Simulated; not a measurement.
# Na2Zn2O3: gradients and densities at the nuclei

Aim: the electric field gradients, contact densities and, where there is spin, contact fields at the nuclei of Na2Zn2O3, and how far they depend on positions and on the level of theory. The cell is a computed entry of the Materials Project. Planned: a single point, then r2SCAN.

Program: an electronic-structure code. Level of theory: DFT, PBE, plane-wave PAW, default files, scalar-relativistic, as far as a step names no other. These are calculated values, not measurements.

1 further run of the same task is left out (it didn't finish).

### 1 The structure to begin with

It takes space group P4_32_12 (No. 96, tetragonal). The conventional cell has a = 6.157 Å, b = 6.157 Å, c = 9.343 Å, α = 90.00°, β = 90.00°, γ = 90.00°. Na (site symmetry 1) is surrounded by 4 O at 2.28 to 2.43 Å. Zn (site symmetry 1) is surrounded by 4 O at 1.91 to 2.07 Å. Around O (site symmetry 2) lie 2 Zn at 1.91 Å and 2 Na at 2.28 Å. O (site symmetry 1) has 3 Zn at 1.97 to 2.07 Å and 3 Na at 2.35 to 2.43 Å as nearest neighbours.

As a file:

```
Na Zn O
1.0
     6.15718    0.00000    0.00000
     0.00000    6.15718    0.00000
     0.00000    0.00000    9.34317
Na Zn O
8 8 12
Direct
  0.74673 0.53370 0.64687
  0.96630 0.24673 0.39687
  0.46630 0.25327 0.85313
  0.25327 0.46630 0.14687
  0.03370 0.75327 0.89687
  0.75327 0.03370 0.10313
  0.53370 0.74673 0.35313
  0.24673 0.96630 0.60313
  0.25531 0.45691 0.61428
  0.04309 0.75531 0.36428
  0.45691 0.25531 0.38572
  0.75531 0.04309 0.63572
  0.24469 0.95691 0.13572
  0.54309 0.74469 0.88572
  0.95691 0.24469 0.86428
  0.74469 0.54309 0.11428
  0.32072 0.67928 0.75000
  0.24297 0.51341 0.40529
  0.48659 0.75703 0.09471
  0.75703 0.48659 0.90529
  0.67928 0.32072 0.25000
  0.98659 0.74297 0.15529
  0.82072 0.82072 0.50000
  0.51341 0.24297 0.59471
  0.01341 0.25703 0.65529
  0.25703 0.01341 0.34471
  0.74297 0.98659 0.84471
  0.17928 0.17928 0.00000
```

### 2 Gradients at the starting positions

Contents of input.yaml:

```yaml
crystal:
  lattice:
    - [6.15717705, 0.0, 0.0]
    - [0.0, 6.15717705, 0.0]
    - [0.0, 0.0, 9.34317363]
  atoms:
    - { symbol: Na, position: [0.74672633, 0.5336986, 0.64686789] }
    - { symbol: Na, position: [0.9663014, 0.24672633, 0.39686789] }
    - { symbol: Na, position: [0.4663014, 0.25327367, 0.85313211] }
    - { symbol: Na, position: [0.25327367, 0.4663014, 0.14686789] }
    - { symbol: Na, position: [0.0336986, 0.75327367, 0.89686789] }
    - { symbol: Na, position: [0.75327367, 0.0336986, 0.10313211] }
    - { symbol: Na, position: [0.5336986, 0.74672633, 0.35313211] }
    - { symbol: Na, position: [0.24672633, 0.9663014, 0.60313211] }
    - { symbol: Zn, position: [0.25530501, 0.45691439, 0.61427666] }
    - { symbol: Zn, position: [0.04308561, 0.75530501, 0.36427666] }
    - { symbol: Zn, position: [0.45691439, 0.25530501, 0.38572334] }
    - { symbol: Zn, position: [0.75530501, 0.04308561, 0.63572334] }
    - { symbol: Zn, position: [0.24469499, 0.95691439, 0.13572334] }
    - { symbol: Zn, position: [0.54308561, 0.74469499, 0.88572334] }
    - { symbol: Zn, position: [0.95691439, 0.24469499, 0.86427666] }
    - { symbol: Zn, position: [0.74469499, 0.54308561, 0.11427666] }
    - { symbol: O, position: [0.32071774, 0.67928226, 0.75] }
    - { symbol: O, position: [0.24297482, 0.51340979, 0.40529433] }
    - { symbol: O, position: [0.48659021, 0.75702518, 0.09470567] }
    - { symbol: O, position: [0.75702518, 0.48659021, 0.90529433] }
    - { symbol: O, position: [0.67928226, 0.32071774, 0.25] }
    - { symbol: O, position: [0.98659021, 0.74297482, 0.15529433] }
    - { symbol: O, position: [0.82071774, 0.82071774, 0.5] }
    - { symbol: O, position: [0.51340979, 0.24297482, 0.59470567] }
    - { symbol: O, position: [0.01340979, 0.25702518, 0.65529433] }
    - { symbol: O, position: [0.25702518, 0.01340979, 0.34470567] }
    - { symbol: O, position: [0.74297482, 0.98659021, 0.84470567] }
    - { symbol: O, position: [0.17928226, 0.17928226, 0.0] }
kpoints:
  mp_grid: { grid: [4, 4, 3] }
scf:
  occupations: { method: fermi_dirac, width: 0.02 }
hamiltonian:
  xc: pbe
  pseudopotentials: { kind: paw }
output:
  forces: true
  stress: true
  populations: true
  efg:
    quadrupole_moments_barn: { Na: 0.104, Zn: 0.122, O: -0.02558 }
    contact_densities: true
  write_density: true
  write_potential: true
  elf: true
  volumetric_format: npy
```

On the command line:

```console
> dft run input.yaml --threads 1 --pin off --max-ram 2560MiB --backend cpu --events-out ev --progress --plain --runs-dir out
```

The program printed:

```text
Warning: RAYON_NUM_THREADS=1 ignored (pool sized by the plan → 1); use --threads N
Engine: dft, aarch64-unknown-linux-gnu
Pseudopotentials: kind: paw
Pseudopotential: Na, paw, valence charge 9, recommended cutoff 420 eV (normal), Na.paw
Pseudopotential: Zn, paw, valence charge 12, recommended cutoff 420 eV (normal), Zn.paw
Pseudopotential: O, paw, valence charge 6, recommended cutoff 420 eV (normal), O.paw
Functional definition: PBE
  parameter kappa = 0.804
  parameter beta = 0.06672455060314922
  exchange = pbe_x(kappa = kappa, mu = beta*pi^2/3)
  correlation = pbe_c(beta = beta)
Crystal: 28 atoms, lattice volume = 354.207 Å³
Basis set: ecut = 420 eV, 6947 PW (Γ), exchange–correlation on 90×90×128 points (8 copies of the dense FFT grid, shifted against one another)
Bands: 148, of which v1, the nominal top of the filled ones, is band 120 counted from 1 (119 counted from 0)
Symmetry: 8 space group operations
Space group: P43212 (ITA 96), of the structure as read, at distance tolerance 7.1e-5 Å
k-points: 12 of 48
Non-local potential: Na, projectors of the file, l = 0: 3, l = 1: 2, l = 2: 1
Non-local potential: Zn, projectors of the file, l = 0: 2, l = 1: 2, l = 2: 3, l = 3: 1
Non-local potential: O, projectors of the file, l = 0: 2, l = 1: 2, l = 2: 1
PAW form: soft (Blöchl's): semilocal exchange-correlation on the pseudo side does not see the compensation charge
PAW one-centre angular grid: Na, 110 points (default); XC on 64 Gauss nodes
PAW one-centre angular grid: Zn, 590 points (default); XC on 64 Gauss nodes
PAW one-centre angular grid: O, 110 points (default); XC on 64 Gauss nodes
Initial density: superposition of atomic densities (neutral atoms: chi_scale 0, normalization atom), corrected by the library's trained network
Initial wavefunctions: pseudopotential atomic-orbital guess
Functional: x = pbe(κ = 0.804, μ = 0.2195149727645171), c = pbe(β = 0.06672455060314922)
SCF iter   1: F=—  HF=-45262.142196 eV  |F-HF|=—  |Δ(HF+E_count)|=         —  Δρ=2.37e-3  dr2=2.77e-2  ethr=1.77e-3  ⟨swp⟩=6.0  Hψ=7158  notcnv=0  defer=5
preconditioner: auto → Resta (q_TF=auto, 2.557 Å⁻¹)  ε∞=4.3  [insulator: Δε(μ)=1.356 eV  Ē_g=16.179 eV  σ=0.020 eV  W_gap=1.00  n_scr=106 (ndim 8)  ℏωp=29.5 eV  f_vac=0.099  D(μ)=0.00/eV (n_scr^D=0)  ε∞_Penn≈4.3]
SCF iter   2: F=—  HF=-45262.134362 eV  |F-HF|=—  |Δ(HF+E_count)|=   7.83e-3  Δρ=1.29e-3  dr2=4.61e-3  ethr=1.15e-5  ⟨swp⟩=3.0  Hψ=3549  notcnv=0  defer=282
SCF iter   3: F=—  HF=-45262.134159 eV  |F-HF|=—  |Δ(HF+E_count)|=   2.04e-4  Δρ=5.14e-4  dr2=1.92e-3  ethr=1.92e-6  ⟨swp⟩=2.0  Hψ=2454  notcnv=0  defer=282
SCF iter   4: F=—  HF=-45262.134230 eV  |F-HF|=—  |Δ(HF+E_count)|=   7.16e-5  Δρ=3.46e-4  dr2=6.10e-4  ethr=8.01e-7  ⟨swp⟩=2.6  Hψ=2439  notcnv=0  defer=282
SCF iter   5: F=—  HF=-45262.134192 eV  |F-HF|=—  |Δ(HF+E_count)|=   3.81e-5  Δρ=8.57e-5  dr2=4.82e-5  ethr=2.54e-7  ⟨swp⟩=2.0  Hψ=2454  notcnv=0  defer=282
SCF iter   6: F=—  HF=-45262.134347 eV  |F-HF|=—  |Δ(HF+E_count)|=   1.55e-4  Δρ=4.31e-5  dr2=6.29e-6  ethr=2.01e-8  ⟨swp⟩=2.0  Hψ=2934  notcnv=0  defer=282
SCF iter   7: F=—  HF=-45262.134348 eV  |F-HF|=—  |Δ(HF+E_count)|=   1.40e-6  Δρ=1.53e-5  dr2=6.56e-7  ethr=2.62e-9  ⟨swp⟩=2.0  Hψ=2838  notcnv=0  defer=282
SCF iter   8: F=—  HF=-45262.134349 eV  |F-HF|=—  |Δ(HF+E_count)|=   1.00e-6  Δρ=1.17e-5  dr2=3.27e-7  ethr=2.73e-10  ⟨swp⟩=2.0  Hψ=2934  notcnv=0  defer=282
SCF iter   9: F=-45262.134349 eV  HF=-45262.134349 eV  |F-HF|=1.54e-8  |Δ(HF+E_count)|=   1.29e-7  Δρ=3.10e-6  dr2=2.31e-8  ethr=4.17e-11  ⟨swp⟩=10.6  Hψ=12953  notcnv=0
SCF 1 converged in 9 iterations: F = -45262.134349 eV  dr2 = 2.31e-8
SCF converged after 9 iterations
Free energy (F): -45262.134349 eV
Harris-Foulkes:  -45262.134349 eV  (|F-HF|=1.54e-8)
Internal energy: -45262.134349 eV  (E = F + TS)
E sigma→0 (E₀):  -45262.134349 eV
Fermi energy:    6.426547 eV
--- Per-component energies (eV) ---
  E_band       = -1400.317455
  E_kinetic    = 4124.595641
  E_local      = -27664.960577  (includes V_loc(G=0)·N_el)
  E_nonlocal   = 6447.920542
  E_hartree    = 10802.309173
  E_xc         = -2299.174508
  E_vxc        = -1952.822403  (∫ρ·V_xc dr)
  E_paw        = -18648.457355  (= ΣΔE_a)
  E_vpaw       = -3959.679630  (= ΣTr[D̂ρ^β])
  E_aug_tail   = 0.026396  (compensation charges beyond the density's cutoff)
  E_ewald      = -18024.393661
  E_smearing   = -0.000000  (= −TS)
  E_closure    = -0.000000  (closes the sum)
  Σ components = -45262.134349   (vs F -45262.134349, Δ=0.00e0)
--- Forces (eV/Å), atoms counted from 1 ---
  atom   1  Na    -0.01691235     0.01430592    -0.05572551
  atom   2  Na    -0.01430592    -0.01691235    -0.05572551
  atom   3  Na    -0.01430592     0.01691235     0.05572551
  atom   4  Na     0.01691235    -0.01430592    -0.05572551
  atom   5  Na     0.01430592     0.01691235    -0.05572551
  atom   6  Na     0.01691235     0.01430592     0.05572551
  atom   7  Na     0.01430592    -0.01691235     0.05572551
  atom   8  Na    -0.01691235    -0.01430592     0.05572551
  atom   9  Zn     0.00541633     0.09181195     0.02063696
  atom  10  Zn    -0.09181195     0.00541633     0.02063696
  atom  11  Zn     0.09181195     0.00541633    -0.02063696
  atom  12  Zn     0.00541633    -0.09181195    -0.02063696
  atom  13  Zn    -0.00541633     0.09181195    -0.02063696
  atom  14  Zn    -0.09181195    -0.00541633    -0.02063696
  atom  15  Zn     0.09181195    -0.00541633     0.02063696
  atom  16  Zn    -0.00541633    -0.09181195     0.02063696
  atom  17  O     -0.06560540     0.06560540     0.00000000
  atom  18  O     -0.00571405     0.01108034    -0.01504348
  atom  19  O     -0.01108034     0.00571405     0.01504348
  atom  20  O      0.00571405    -0.01108034    -0.01504348
  atom  21  O      0.06560540    -0.06560540     0.00000000
  atom  22  O     -0.01108034    -0.00571405    -0.01504348
  atom  23  O     -0.06560540    -0.06560540     0.00000000
  atom  24  O      0.01108034    -0.00571405     0.01504348
  atom  25  O      0.01108034     0.00571405    -0.01504348
  atom  26  O      0.00571405     0.01108034     0.01504348
  atom  27  O     -0.00571405    -0.01108034     0.01504348
  atom  28  O      0.06560540     0.06560540    -0.00000000
  max |Σ_I F_I| component: 2.78e-17 eV/Å
--- Stress (GPa, compression-positive) ---
        4.257243       0.000000       0.000000
        0.000000       4.257243       0.000000
        0.000000       0.000000       4.350956
  P = ⅓ Tr σ = 4.2885 GPa (42.885 kbar)
--- PAW observables at the nuclei: V_zz in 10²¹ V/m², potentials from the cell's mean, atoms counted from 1 ---
  atom   1  Na V_zz =    -1.589401   η = 0.2119   by run symmetry: allowed   C_q = -3.9969 MHz
            electrostatic potential = -979.621017 V   contact ρ = 5904.981318 e/Å³
  atom   2  Na V_zz =    -1.589401   η = 0.2119   by run symmetry: allowed   C_q = -3.9969 MHz
            electrostatic potential = -979.621017 V   contact ρ = 5904.981318 e/Å³
  atom   3  Na V_zz =    -1.589401   η = 0.2119   by run symmetry: allowed   C_q = -3.9969 MHz
            electrostatic potential = -979.621017 V   contact ρ = 5904.981318 e/Å³
  atom   4  Na V_zz =    -1.589401   η = 0.2119   by run symmetry: allowed   C_q = -3.9969 MHz
            electrostatic potential = -979.621017 V   contact ρ = 5904.981318 e/Å³
  atom   5  Na V_zz =    -1.589401   η = 0.2119   by run symmetry: allowed   C_q = -3.9969 MHz
            electrostatic potential = -979.621017 V   contact ρ = 5904.981318 e/Å³
  atom   6  Na V_zz =    -1.589401   η = 0.2119   by run symmetry: allowed   C_q = -3.9969 MHz
            electrostatic potential = -979.621017 V   contact ρ = 5904.981318 e/Å³
  atom   7  Na V_zz =    -1.589401   η = 0.2119   by run symmetry: allowed   C_q = -3.9969 MHz
            electrostatic potential = -979.621017 V   contact ρ = 5904.981318 e/Å³
  atom   8  Na V_zz =    -1.589401   η = 0.2119   by run symmetry: allowed   C_q = -3.9969 MHz
            electrostatic potential = -979.621017 V   contact ρ = 5904.981318 e/Å³
  atom   9  Zn V_zz =    +6.229919   η = 0.7839   by run symmetry: allowed   C_q = +18.3779 MHz
            electrostatic potential = -3942.428542 V   contact ρ = 166594.893500 e/Å³
  atom  10  Zn V_zz =    +6.229919   η = 0.7839   by run symmetry: allowed   C_q = +18.3779 MHz
            electrostatic potential = -3942.428542 V   contact ρ = 166594.893500 e/Å³
  atom  11  Zn V_zz =    +6.229919   η = 0.7839   by run symmetry: allowed   C_q = +18.3779 MHz
            electrostatic potential = -3942.428542 V   contact ρ = 166594.893500 e/Å³
  atom  12  Zn V_zz =    +6.229919   η = 0.7839   by run symmetry: allowed   C_q = +18.3779 MHz
            electrostatic potential = -3942.428542 V   contact ρ = 166594.893500 e/Å³
  atom  13  Zn V_zz =    +6.229919   η = 0.7839   by run symmetry: allowed   C_q = +18.3779 MHz
            electrostatic potential = -3942.428542 V   contact ρ = 166594.893500 e/Å³
  atom  14  Zn V_zz =    +6.229919   η = 0.7839   by run symmetry: allowed   C_q = +18.3779 MHz
            electrostatic potential = -3942.428542 V   contact ρ = 166594.893500 e/Å³
  atom  15  Zn V_zz =    +6.229919   η = 0.7839   by run symmetry: allowed   C_q = +18.3779 MHz
            electrostatic potential = -3942.428542 V   contact ρ = 166594.893500 e/Å³
  atom  16  Zn V_zz =    +6.229919   η = 0.7839   by run symmetry: allowed   C_q = +18.3779 MHz
            electrostatic potential = -3942.428542 V   contact ρ = 166594.893500 e/Å³
  atom  17  O  V_zz =    +7.760474   η = 0.3160   by run symmetry: allowed   C_q = -4.8000 MHz
            electrostatic potential = -622.071960 V   contact ρ = 2156.711425 e/Å³
  atom  18  O  V_zz =    -6.303855   η = 0.6207   by run symmetry: allowed   C_q = +3.8991 MHz
            electrostatic potential = -621.984616 V   contact ρ = 2157.057566 e/Å³
  atom  19  O  V_zz =    -6.303855   η = 0.6207   by run symmetry: allowed   C_q = +3.8991 MHz
            electrostatic potential = -621.984616 V   contact ρ = 2157.057566 e/Å³
  atom  20  O  V_zz =    -6.303855   η = 0.6207   by run symmetry: allowed   C_q = +3.8991 MHz
            electrostatic potential = -621.984616 V   contact ρ = 2157.057566 e/Å³
  atom  21  O  V_zz =    +7.760474   η = 0.3160   by run symmetry: allowed   C_q = -4.8000 MHz
            electrostatic potential = -622.071960 V   contact ρ = 2156.711425 e/Å³
  atom  22  O  V_zz =    -6.303855   η = 0.6207   by run symmetry: allowed   C_q = +3.8991 MHz
            electrostatic potential = -621.984616 V   contact ρ = 2157.057566 e/Å³
  atom  23  O  V_zz =    +7.760474   η = 0.3160   by run symmetry: allowed   C_q = -4.8000 MHz
            electrostatic potential = -622.071960 V   contact ρ = 2156.711425 e/Å³
  atom  24  O  V_zz =    -6.303855   η = 0.6207   by run symmetry: allowed   C_q = +3.8991 MHz
            electrostatic potential = -621.984616 V   contact ρ = 2157.057566 e/Å³
  atom  25  O  V_zz =    -6.303855   η = 0.6207   by run symmetry: allowed   C_q = +3.8991 MHz
            electrostatic potential = -621.984616 V   contact ρ = 2157.057566 e/Å³
  atom  26  O  V_zz =    -6.303855   η = 0.6207   by run symmetry: allowed   C_q = +3.8991 MHz
            electrostatic potential = -621.984616 V   contact ρ = 2157.057566 e/Å³
  atom  27  O  V_zz =    -6.303855   η = 0.6207   by run symmetry: allowed   C_q = +3.8991 MHz
            electrostatic potential = -621.984616 V   contact ρ = 2157.057566 e/Å³
  atom  28  O  V_zz =    +7.760474   η = 0.3160   by run symmetry: allowed   C_q = -4.8000 MHz
            electrostatic potential = -622.071960 V   contact ρ = 2156.711425 e/Å³
--- Band table (eV; the first three rows and the last of 12) ---
  k-point 0: bands = ["-44.2752", "-44.2708", "-44.2708", "-44.2701", "-44.2692", "-44.2687", "-44.2687", "-44.2646", "-16.2927", "-16.2817", "-16.2817", "-16.2806", "-16.2499", "-16.2499", "-16.2446", "-16.2418", "-16.2401", "-16.2397", "-16.2219", "-16.2219", "-16.2151", "-16.2151", "-16.2105", "-16.2050", "-16.2020", "-16.1983", "-16.1758", "-16.1758", "-16.1621", "-16.1621", "-16.1257", "-16.1245", "-11.4345", "-11.1005", "-11.1005", "-10.8018", "-10.7649", "-10.7521", "-10.7342", "-10.7342", "-10.5800", "-10.5800", "-10.5525", "-10.5178", "-0.2219", "-0.2219", "-0.0703", "0.0674", "0.1641", "0.1641", "0.1833", "0.2539", "0.2539", "0.2625", "0.2891", "0.3795", "0.4710", "0.5411", "0.5411", "0.5645", "0.6287", "0.6662", "0.6662", "0.7720", "0.7900", "0.7921", "0.7921", "0.8407", "0.9516", "1.0587", "1.0587", "1.0652", "1.0782", "1.1057", "1.1390", "1.1390", "1.1903", "1.2626", "1.2641", "1.2708", "1.2708", "1.3276", "1.3455", "1.3455", "1.6256", "1.6690", "2.2525", "2.2525", "2.7265", "2.7495", "2.8272", "2.8475", "2.8475", "3.3578", "3.3578", "3.7220", "3.7428", "3.7428", "4.0660", "4.1171", "4.1171", "4.1954", "4.2255", "4.4033", "4.4503", "4.4503", "4.4680", "4.6954", "4.7070", "4.7070", "4.8530", "4.9977", "4.9977", "5.0394", "5.2200", "5.2287", "5.2771", "5.6994", "5.7305", "5.7305", "7.1028", "9.9532", "9.9532", "11.3743", "11.3743", "11.5148", "11.8362", "11.9700", "11.9700", "12.0465", "12.2331", "12.8357", "13.3270", "13.4239", "13.4239", "13.6726", "13.7224", "14.0397", "14.0397", "14.2034", "14.7064", "14.7064", "15.1579", "15.2111", "15.3228", "15.3228", "15.4980", "15.9487"]
[... 3 lines left out ...]
--- Löwdin populations: 28 sites ---
  site symbol       q [e]
     0     Na      8.3191
     1     Na      8.3191
     2     Na      8.3191
     3     Na      8.3191
     4     Na      8.3191
     5     Na      8.3191
     6     Na      8.3191
     7     Na      8.3191
     8     Zn     10.5717
     9     Zn     10.5717
    10     Zn     10.5717
    11     Zn     10.5717
    12     Zn     10.5717
    13     Zn     10.5717
    14     Zn     10.5717
    15     Zn     10.5717
    16      O      7.2335
    17      O      7.2539
    18      O      7.2539
    19      O      7.2539
    20      O      7.2335
    21      O      7.2539
    22      O      7.2335
    23      O      7.2539
    24      O      7.2539
    25      O      7.2539
    26      O      7.2539
    27      O      7.2335
  spilling = 0.007952 (of n_electrons = 240.000000)
```

Wall time 2.2 min (1 thread of Arm Neoverse V1, shared host); peak memory 0.85 GiB.

State: gap on the mesh 1.37 eV, largest force 0.094 eV/Å, pressure 4.3 GPa.

The printed gradients, by site:

```tsv
site	atoms	first shell	V_zz (10²¹ V/m²)	η	C_Q (MHz)
Na	1, 2, 3, 4, …	4 O at 2.28–2.43 Å; also 2 O at 2.93–3.35 Å	-1.59	0.21	-4.00 (²³Na)
Zn	9, 10, 11, 12, …	4 O at 1.91–2.07 Å	6.23	0.78	18.4 (⁶⁷Zn)
O17	17, 21, 23, 28	2 Zn at 1.91 Å, 2 Na at 2.28 Å; also 2 Na at 2.93 Å	7.76	0.32	-4.80 (¹⁷O)
O18	18, 19, 20, 22, …	3 Zn at 1.97–2.07 Å, 3 Na at 2.35–2.43 Å	-6.30	0.62	3.90 (¹⁷O)
```

Conventions: |V_zz| ≥ |V_yy| ≥ |V_xx|, η = (V_xx − V_yy)/V_zz, C_Q = eQV_zz/h. Nuclear quadrupole moments: year-2017 set (Pyykkö).

Direction of the V_zz axis (Cartesian unit vector):

```csv
site,atom,x,y,z
Na,1,0.14,0.87,-0.48
Zn,9,0.77,-0.62,0.17
O17,17,0.50,0.50,0.71
O18,18,0.74,0.67,-0.02
```

Density in a lattice plane of the grid's cell (edges 6.16 and 9.34 Å, at 0.243 of the third edge), which holds Na and Zn and O.

Ten even steps from '0' (0.01 e/Å³) to '9' (28.44 e/Å³):
```
0000000000000000
2000000110000004
5000001550000019
0000000110000000
0000000000000000
1000000000000000
2100000000000001
0000000121000000
0000000010000000
0000000000000000
1000000000000001
5000001850000015
1000000420000002
0000000000000000
0000000000010000
0000000000000000
0000000000000000
0000000000000000
0000000000000000
0001000000000000
```
Columns run along the first of these edges and rows up along the second, over one cell in 16 and 20 even steps from the bottom left corner. Atoms in the plane (fractional): Na at (0.97, 0.40), Na at (0.47, 0.85), Zn at (0.46, 0.39), Zn at (0.96, 0.86), O at (0.51, 0.59), O at (0.01, 0.66).

ELF in the same plane.

Ten even steps from '0' (0.00) to '9' (0.84):
```
1489950120001122
0135404664001100
0111016346001100
1110005664001110
5542000000000123
8984112566311169
4894116999721279
9983127947941169
6631026989841125
0000012355420000
7400111011100057
4700110001110173
6400110001254046
1001112213899501
0000011137999830
0000000137999730
0111000014664200
1576520001100000
4899973000000001
3898994000000011
```
Columns run along the first of these edges and rows up along the second, over one cell in 16 and 20 even steps from the bottom left corner. Atoms in the plane (fractional): Na at (0.97, 0.40), Na at (0.47, 0.85), Zn at (0.46, 0.39), Zn at (0.96, 0.86), O at (0.51, 0.59), O at (0.01, 0.66).

Both are smooth fields of the valence electrons: close to the nuclei they are not physical.

Outside the cores ELF peaks at 0.85 in the shell around O, 0.6 Å from O.

(Continued in part 2 of 2.)
